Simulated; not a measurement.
InSbO₄ — electric field gradients

The cell is a computed structure from the Materials Project (it need not be an observed phase), atoms as given.

```
In Sb O
1.0
     7.52199    0.00000    0.00000
     0.00000    5.24456    0.00000
    -1.39833    0.00000    7.30062
In Sb O
4 4 16
Cartesian
  5.4348 3.8906 4.6816
  0.6889 1.3540 2.6190
  -0.0103 1.2683 6.2693
  6.1339 3.9763 1.0313
  3.8905 1.2968 5.9437
  2.2332 3.9478 1.3569
  1.5340 3.9191 5.0073
  4.5896 1.3255 2.2934
  4.8183 2.9056 6.5427
  1.3054 2.3389 0.7579
  0.6062 0.2833 4.4083
  5.5175 4.9612 2.8924
  5.6273 0.3598 5.9443
  0.4964 4.8848 1.3564
  -0.2028 2.9820 5.0067
  6.3265 2.2625 2.2940
  4.3080 2.0739 4.1138
  1.8157 3.1706 3.1868
  1.1165 4.6962 6.8371
  5.0072 0.5484 0.4635
  2.1329 2.2119 5.8855
  3.9907 3.0327 1.4151
  3.2916 4.8341 5.0654
  2.8321 0.4104 2.2352
```

Atoms are numbered from 1 in the order listed; like atoms form one site, named after its first atom.

Computed with an electronic-structure code: DFT, PBE, plane waves and PAW, scalar-relativistic, 420 eV cutoff, Γ-centred 4×5×4 k-points, Fermi–Dirac smearing 0.02 eV.

C_Q = eQV_zz/h, which is 24.18 MHz for Q = 1 b and V_zz = 10²¹ V/m²; η = (V_xx − V_yy)/V_zz. Directions are in the Cartesian axes of the cell vectors above, for the atom listed; none is given where the gradient is under 0.02 or η is above 0.95.

```json
{"site": "In", "first atom": "1", "first shell": "6 O at 2.09–2.37 Å", "V_zz (10²¹ V/m²)": "-6.71", "η": "0.64", "direction of V_zz (x, y, z)": "0.09 -0.67 0.74"}
{"site": "Sb", "first atom": "5", "first shell": "6 O at 1.95–2.03 Å", "V_zz (10²¹ V/m²)": "6.36", "η": "0.34", "direction of V_zz (x, y, z)": "-0.29 -0.26 0.92"}
{"site": "O9", "first atom": "9", "first shell": "1 Sb at 1.95 Å, 2 In at 2.09–2.19 Å; also 1 In at 3.16 Å", "V_zz (10²¹ V/m²)": "-9.97", "η": "0.83", "direction of V_zz (x, y, z)": "0.82 -0.52 0.24"}
{"site": "O13", "first atom": "13", "first shell": "1 Sb at 1.97 Å, 2 In at 2.12–2.14 Å; also 1 In at 3.02 Å", "V_zz (10²¹ V/m²)": "-9.10", "η": "0.70", "direction of V_zz (x, y, z)": "-0.16 -0.44 0.89"}
{"site": "O17", "first atom": "17", "first shell": "2 Sb at 1.99–2.03 Å, 1 In at 2.21 Å", "V_zz (10²¹ V/m²)": "-11.08", "η": "0.75", "direction of V_zz (x, y, z)": "0.91 -0.39 0.16"}
{"site": "O21", "first atom": "21", "first shell": "2 Sb at 1.98–2.01 Å, 1 In at 2.37 Å", "V_zz (10²¹ V/m²)": "11.62", "η": "0.98", "direction of V_zz (x, y, z)": "–"}
```

At O13 and O17 V_zz stands upright on the plane through its three neighbours (within 5°) in each case.

At this cell the PBE pressure is 8 GPa, so with PBE the cell would grow if it were relaxed. The entry's cell may itself be off. The largest force is 0.3 eV/Å, so the atoms aren't at the calculated equilibrium and relaxing them would move these values. Without spin–orbit coupling (the program notes it for In and Sb) the gradients can shift by some per cent, and by up to a factor of two, as the program warns. With these PAW files V_zz is typically within 2 to 3 % of all-electron values, but misses above 10 % occur on Sb. Where η is near 1 the sign of V_zz means little.

Hardware: 2 threads of Arm Neoverse V1 (aarch64; 8 cores open to the job, memory cap 5.0 GiB, no GPU), a shared host with a load of 0.2 a core. Wall time 58 s, CPU time 1.9 min, peak memory 1.2 GiB.
